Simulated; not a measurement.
**ZnNi under pressure: fit and missing row**

ZnNi, Pm-3m, a = 2.842 Å. The structure is a COD entry; whether it is the stable form wasn't checked. The program: PBEsol, PAW, 420 eV, Γ-centred 14×14×14 mesh on 2 atoms, Gaussian smearing 0.10 eV; no spin polarisation. Cell and atoms are relaxed at each pressure, and no other structure is tried, so the rows at high pressure may lie past a change of phase.

| V (Å³/atom) | P (GPa) |
| --- | --- |
| ? | 40.01 |
| 10.456 | 20.00 |
| 10.899 | 10.00 |
| 11.163 | 5.05 |
| 11.344 | 2.01 |
| 11.473 | 0.01 |
| 11.611 | -1.99 |

**Question.** Take V0 = 11.473 Å³/atom, count pressures from its P0 = 0.01 GPa, fit the third-order Birch–Murnaghan form to the other rows, and predict the missing volume.

**Answer.** With the Eulerian strain f = ½[(V0/V)^(2/3) − 1] and y = (P − P0)/[3f(1 + 2f)^(5/2)], the form is the line y = B0 + 1.5 B0 (B0′ − 4) f. Rows (f, y): 0.03192, 178.8; 0.01740, 175.7; 0.00921, 174.3; 0.00378, 173.1; -0.00397, 171.3. Means f = 0.01167, y = 174.64; Σ(Δf)² = 0.0007558, ΣΔfΔy = 0.1555; the slope is their ratio. y = 172.2 + 205.8 f GPa, so B0 = 172.2 GPa and B0′ = 4 + 2 × (205.8)/(3 × 172.2) = 4.80. P = 40.01 GPa is met at f = 0.05574 (y = 183.67), so V = V0 (1 + 2f)^(−3/2) = 9.791 Å³/atom. The run gave 9.791 Å³/atom, the same to the digits shown. The form still works here, 91 % of the fitted range beyond its end.

The mesh isn't the same in all rows (14×14×14, 16×16×16).

Time and hardware: 7 of the runs behind this (inputs of 2 atoms) took 6.1 to 16 s of wall time each (median 12 s), on one thread of Arm Neoverse V2. Among them: PBEsol cell relaxation, 6.1 s. Launch command of the longest: `dft run input.yaml --threads 1 --pin off --max-ram 2560MiB --backend cpu --events-out ev --progress --plain --runs-dir out`. The hosts were shared, so the times are rough. The program was a development build.
